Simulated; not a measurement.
Crystal: FePt3 (Isoferroplatinum).

```xyz
4
Lattice="3.8640 0.0000 0.0000 0.0000 3.8640 0.0000 0.0000 0.0000 3.8640" Properties=species:S:1:pos:R:3 pbc="T T T"
Pt    1.9320    1.9320    0.0000
Pt    1.9320    0.0000    1.9320
Pt    0.0000    1.9320    1.9320
Fe    0.0000    0.0000    0.0000
```

| Property | Result |
| --- | --- |
| Program | unnamed code |
| Task | relaxation of cell and atoms |
| Functional | BLYP |
| Dispersion | D4 |
| Potentials or basis | built-in PAW |
| Cutoff | 420 eV (not typed: the program's choice for these potentials) |
| k mesh | 7 × 7 × 7 |
| Occupations | fermi-dirac, width 0.05 eV |
| Spin | collinear spin, ferromagnetic start |
| Starting moments | [0.0, 0.0, 0.0, 3.0] μB |

At the start: volume 14.42 Å³/atom.

Problem. How do energy, volume and symmetry change on relaxing?

Solution. It ends after 3 steps and the volume is 14.94 Å³/atom (+3.6 %); space group Pm-3m (No. 221, to 0.05 Å); moment 4.19 μB per cell.

Step by step:
```
step  energy change (eV)  largest force (eV/Å)  volume (Å³)
   1              0.0000                0.0000        57.69
   2             -0.0518                0.0000        59.77
   3             -0.0528                0.0000        59.77
```

Final structure:
```cif
data_structure
_symmetry_space_group_name_H-M 'P 1'
_symmetry_Int_Tables_number 1
_cell_length_a 3.9100
_cell_length_b 3.9100
_cell_length_c 3.9100
_cell_angle_alpha 90.000
_cell_angle_beta 90.000
_cell_angle_gamma 90.000
_cell_volume 59.77
loop_
_atom_site_label
_atom_site_type_symbol
_atom_site_fract_x
_atom_site_fract_y
_atom_site_fract_z
_atom_site_occupancy
Pt1 Pt 0.50000 0.50000 0.00000 1
Pt2 Pt 0.50000 0.00000 0.50000 1
Pt3 Pt 0.00000 0.50000 0.50000 1
Fe1 Fe 0.00000 0.00000 0.00000 1
```

Caveat: the plane-wave basis is chosen anew once the cell has moved, so the energies of steps on either side of that aren't comparable; the PAW data sets come from PBE, with cores solved anew for the run's functional, which leaves a small shift of forces and pressure.

Time and hardware: the BLYP+D4 cell relaxation behind this (4 atoms in its input) needed 8.9 s on 2 threads of Intel Xeon 6975P-C (Granite Rapids), with a peak memory of 0.49 GiB. The command was `dft run input.yaml --threads 2 --pin off --max-ram 5632MiB --backend cpu --events-out ev --progress --plain --runs-dir out`. The host was shared with other jobs. The program was a development build.
